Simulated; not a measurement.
NMR crystallography of ZrO2 with Ga replacing Zr: given against relaxed positions

Start: a supercell of ZrO2 (fluorite type, Fm-3m) built from a structure deposited in the COD (the entry's cell lengths or inner coordinates differ somewhat from later room-temperature determinations), with all atoms left at the host's positions.

Space group Fm-3m (No. 225); a = 10.1400 Å.

| site | Wyckoff | site symmetry | x | y | z |
| --- | --- | --- | --- | --- | --- |
| Ga | 4a | m-3m | 0.0000 | 0.0000 | 0.0000 |
| Zr2 | 24d | m.mm | 0.2500 | 0.2500 | 0.0000 |
| Zr8 | 4b | m-3m | 0.5000 | 0.5000 | 0.5000 |
| O9 | 32f | .3m | 0.1250 | 0.1250 | 0.1250 |
| O12 | 32f | .3m | 0.6250 | 0.3750 | 0.3750 |

One atom of each set is listed; the run and its k-mesh use a cell of 24 atoms with edges of 7.17, 7.17, 7.17 Å.

Computed with an electronic-structure code: DFT, PBE, plane waves and PAW, scalar-relativistic, 420 eV cutoff, Γ-centred 3×3×3 k-points, Fermi–Dirac smearing 0.01 eV, cell charge -1.

The largest force at the start is 0.18 eV/Å. Relaxing the ions at fixed cell moves them by 0.007 Å at most (atom 17, O) and 0.004 Å rms. End positions:

Ga (0.0000, 0.0000, 0.0000)
Zr2 (0.2500, 0.2500, 0.0000)
Zr8 (0.5000, 0.5000, 0.5000)
O9 (0.1249, 0.1249, 0.1249)
O12 (0.6246, 0.3754, 0.3754)

```json
{"site": "Ga", "moved (Å)": "0.000", "first shell before": "8 O at 2.20 Å", "first shell after": "8 O at 2.19 Å", "V_zz before (10²¹ V/m²)": "0.00", "η before": "–"}
{"site": "Zr2", "moved (Å)": "0.000", "first shell before": "8 O at 2.20 Å", "first shell after": "8 O at 2.20 Å", "V_zz before (10²¹ V/m²)": "-2.20", "η before": "0.62"}
{"site": "O9", "moved (Å)": "0.002", "first shell before": "1 Ga at 2.20 Å, 3 Zr at 2.20 Å", "first shell after": "1 Ga at 2.19 Å, 3 Zr at 2.20 Å", "V_zz before (10²¹ V/m²)": "1.84", "η before": "0.00"}
{"site": "O12", "moved (Å)": "0.007", "first shell before": "4 Zr at 2.20 Å", "first shell after": "4 Zr at 2.19–2.20 Å", "V_zz before (10²¹ V/m²)": "0.41", "η before": "0.00"}
```

Q: How do the gradients change?

A: 

```json
{"site": "Ga", "V_zz after": "0.00", "η after": "–", "change of V_zz": "0.00"}
{"site": "Zr2", "V_zz after": "-2.31", "η after": "0.48", "change of V_zz": "-0.11"}
{"site": "O9", "V_zz after": "1.87", "η after": "0.00", "change of V_zz": "+0.03"}
{"site": "O12", "V_zz after": "0.36", "η after": "0.00", "change of V_zz": "-0.05"}
```

The largest change of V_zz is on Zr2, from -2.20 to -2.31. In per cent, |V_zz| changes by +5 on Zr, +2 on O (all sites that start above 0.5). Other sites without a gradient aren't listed.

The defect repeats with the cell of 24 atoms, so it feels its images: sites between two images don't show the values beside a lone defect, and zeros or small values of η there can come from the images' arrangement. This high-symmetry form of ZrO2 is unstable when cold, to shifts of the oxygen columns, towards the tetragonal form. The symmetry of the cell holds that distortion back, wholly or in part, and it would change the field gradients, the more the larger the distortion. A uniform background compensates the cell's charge. Without spin–orbit coupling (the program notes it for Zr) the gradients can shift by some per cent, and by up to a factor of two, as the program warns.
Before: The neighbours have not yet relaxed around the defect (largest force 0.18 eV/Å), so a real crystal will differ.
After: The relaxation keeps the site symmetry m-3m of the start, so the impurity can't leave its site; a start off the site could end lower.

Of two timed runs behind this (inputs of 24 atoms), the shorter took 19 s of wall time and the longer 37 s, on one thread of Arm Neoverse V2. Launch command: `dft run input.yaml --threads 1 --pin off --max-ram 3072MiB --backend cpu --events-out ev --progress --plain --runs-dir out`. The machines were shared with other jobs. The program was a development build.
